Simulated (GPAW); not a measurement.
SiTe2:

```
Te Si
1.0
     3.80047    0.00000    0.00000
    -1.90024    3.29130    0.00000
     0.00000    0.00000    7.07909
Te Si
2 1
Direct
  0.66667 0.33333 0.22659
  0.33333 0.66667 0.77341
  0.00000 0.00000 0.00000
```

The cell comes from a database or a generator and needn't be the stable form of this composition.

| Property | Result |
| --- | --- |
| Program | GPAW 26.7.0 |
| Task | single point |
| Functional | PBE |
| Potentials or basis | GPAW PAW data sets (gpaw-data 1.2.1) |
| Cutoff | 600 eV |
| Basis | pw |
| k mesh | 8 × 8 × 4 |
| Occupations | fermi-dirac, width 0.05 eV |
| Spin | no spin polarisation |

On this cell: pressure 0.5 GPa; largest force 0.213 eV/Å; band gap on the k mesh none (metal or under the smearing width).

The same run follows on a disturbed copy (atoms moved at random, drawn with an rms of 0.05 Å):

```
Te Si
1.0
     3.80047    0.00000    0.00000
    -1.90024    3.29130    0.00000
     0.00000    0.00000    7.07909
Te Si
2 1
Cartesian
  1.9510 1.1342 1.6249
  -0.0483 2.1727 5.4675
  0.0032 0.0154 -0.0032
```

Problem. What changes?

Solution. The energy (extrapolated to zero smearing) moves by +2.5 meV/atom; pressure 0.1 GPa; largest force 0.237 eV/Å; band gap on the k mesh none (metal or under the smearing width).

Forces in eV/Å, atoms in the order of the input:
```
Te  -0.154 -0.077  0.033
Te   0.166  0.114 -0.124
Si  -0.012 -0.037  0.091
```

Stress tensor (GPa, compression positive):
```
-0.47 -0.40 -0.87
-0.40  0.01 -0.52
-0.87 -0.52  0.80
```

Caveats: this functional lacks dispersion, which binds the layers, so the pressure and a relaxed spacing across them are unreliable (some runs).

Run times: of two timed runs behind this (PBE single point; inputs of 3 atoms), the shorter took 26 s of wall time and the longer 99 s, on one thread of Arm Neoverse V2. The hosts were shared with other jobs, which can slow a run.
